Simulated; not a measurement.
## 17O NMR of the central transition in LiGaSi₂O₆

Cell: a Materials Project structure (computed, not necessarily an observed phase).

```cif
data_structure
_symmetry_space_group_name_H-M 'P 1'
_symmetry_Int_Tables_number 1
_cell_length_a 6.5324
_cell_length_b 6.5324
_cell_length_c 5.3400
_cell_angle_alpha 105.362
_cell_angle_beta 105.362
_cell_angle_gamma 83.624
_cell_volume 211.67
loop_
_atom_site_label
_atom_site_type_symbol
_atom_site_fract_x
_atom_site_fract_y
_atom_site_fract_z
_atom_site_occupancy
Li1 Li 0.25848 0.74152 0.25000 1
Li2 Li 0.74152 0.25848 0.75000 1
Ga3 Ga 0.89856 0.10144 0.25000 1
Ga4 Ga 0.10144 0.89856 0.75000 1
Si5 Si 0.38713 0.20590 0.26237 1
Si6 Si 0.61287 0.79410 0.73763 1
Si7 Si 0.20590 0.38713 0.76237 1
Si8 Si 0.79410 0.61287 0.23763 1
O9 O 0.64418 0.64512 0.44859 1
O10 O 0.64512 0.64418 0.94859 1
O11 O 0.35582 0.35488 0.55141 1
O12 O 0.35488 0.35582 0.05141 1
O13 O 0.02958 0.19830 0.64403 1
O14 O 0.37274 0.89224 0.67149 1
O15 O 0.97042 0.80170 0.35597 1
O16 O 0.19830 0.02958 0.14403 1
O17 O 0.80170 0.97042 0.85597 1
O18 O 0.62726 0.10776 0.32851 1
O19 O 0.89224 0.37274 0.17149 1
O20 O 0.10776 0.62726 0.82851 1
```

Sites (sets of like atoms) are named by element and the number of their first atom in this list.

The numbers come from a DFT calculation (r2SCAN, plane waves and PAW, scalar-relativistic, 500 eV cutoff, Γ-centred 4×4×5 k-points, Fermi–Dirac smearing 0.02 eV).

17O has I = 5/2 and Q = -25.58 mb (Pyykkö 2018); at 16.4 T its Larmor frequency is ν₀ = 94.7 MHz. Only the quadrupole interaction is simulated: positions count from each site's isotropic chemical shift, and J coupling is left out, as are shift anisotropy and dipolar coupling, which fast spinning averages.

(1) Simulate the second-order pattern (fast magic-angle spinning, Gaussian broadening 0.3 kHz) of site O9 (2 Si at 1.64 Å, angle 142°; also 2 Li at 2.54–3.26 Å).

## Answers

(1) The calculation gives C_Q = -5.51 MHz and η = 0.14, so ν_Q = 0.827 MHz and the centre of gravity lies at -20.5 ppm (-1.94 kHz).

```json
{"offset (kHz)": "-5.016", "height": "1"}
{"offset (kHz)": "-4.809", "height": "4"}
{"offset (kHz)": "-4.603", "height": "7"}
{"offset (kHz)": "-4.397", "height": "7"}
{"offset (kHz)": "-4.190", "height": "8"}
{"offset (kHz)": "-3.984", "height": "8"}
{"offset (kHz)": "-3.777", "height": "8"}
{"offset (kHz)": "-3.571", "height": "9"}
{"offset (kHz)": "-3.364", "height": "16"}
{"offset (kHz)": "-3.158", "height": "44"}
{"offset (kHz)": "-2.952", "height": "78"}
{"offset (kHz)": "-2.745", "height": "79"}
{"offset (kHz)": "-2.539", "height": "63"}
{"offset (kHz)": "-2.332", "height": "55"}
{"offset (kHz)": "-2.126", "height": "53"}
{"offset (kHz)": "-1.919", "height": "52"}
{"offset (kHz)": "-1.713", "height": "54"}
{"offset (kHz)": "-1.507", "height": "58"}
{"offset (kHz)": "-1.300", "height": "65"}
{"offset (kHz)": "-1.094", "height": "83"}
{"offset (kHz)": "-0.887", "height": "100"}
{"offset (kHz)": "-0.681", "height": "77"}
{"offset (kHz)": "-0.474", "height": "30"}
{"offset (kHz)": "-0.268", "height": "3"}
```

At O9 V_zz runs parallel to the line that joins its two neighbours (within 2°).

At this cell the r2SCAN pressure is -7 GPa, so with r2SCAN the cell would shrink if it were relaxed. The entry's cell may itself be off. The largest force is 0.3 eV/Å, so the atoms aren't at the calculated equilibrium and relaxing them would move these values.

The run took 55 s of wall time (55 s of CPU time) and 1.1 GiB at its peak, on 1 thread of Intel Xeon 6975P-C (Granite Rapids) (x86_64; 48 cores open to the job, memory cap 2.5 GiB, no GPU), a shared host with a load of 0.7 a core.
